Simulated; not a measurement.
Runs of the program on BaO. The structure is cubic, space group Fm-3m (No. 225). Conventional cell: a = 5.500 Å, b = 5.500 Å, c = 5.500 Å, α = 90.00°, β = 90.00°, γ = 90.00°. Ba (site symmetry m-3m) is surrounded by 6 O at 2.75 Å. Around O (site symmetry m-3m) lie 6 Ba at 2.75 Å.

```tsv
task	level	potentials or basis	k mesh	cutoff (eV)	smearing	basis error allowed	mesh quality	gap on the mesh (eV)	pressure (GPa)
band structure	LDA	all-electron LAPW, scalar-relativistic	8 × 8 × 8	198	fermi-dirac 0.05 eV	0.001 eV/atom	not flagged	1.83	-2.8
band structure	r2SCAN	all-electron LAPW, scalar-relativistic	8 × 8 × 8	198	fermi-dirac 0.05 eV	0.001 eV/atom	not flagged	2.29	1.9
single point	LDA	all-electron LAPW, scalar-relativistic	8 × 8 × 8	198	gaussian 0.1 eV	0.001 eV/atom	not flagged	1.83	-2.8
single point	PBE0	all-electron PAW datasets made for the crystal	4 × 4 × 4	360	fermi-dirac 0.05 eV	-	coarse	(a)	1.3
```

Alike in all rows: no spin polarisation; cell as given.

Problem. Fill in the values left out.

Solution. (a) 3.97.

Caveats: some runs use coarse meshes; spin-orbit coupling is left out, which moves the levels of the heavy elements.

A k mesh can miss the band edges, and the runs leave out spin-orbit coupling on Ba.

The runs don't all hold the same shells in valence.

Runs at the PBE level aren't shown here.

Wall-clock times with 2 atoms in the input: LDA single point, 4.9 s; LDA band structure, 6.1 s; r2SCAN band structure, 7.7 s; PBE0 single point, 18 s. They ran on one thread of Arm Neoverse V2 or Intel Xeon 6975P-C (Granite Rapids). The times give a sense of scale, and aren't a controlled comparison. The hosts were shared with other jobs. The program was a development build.
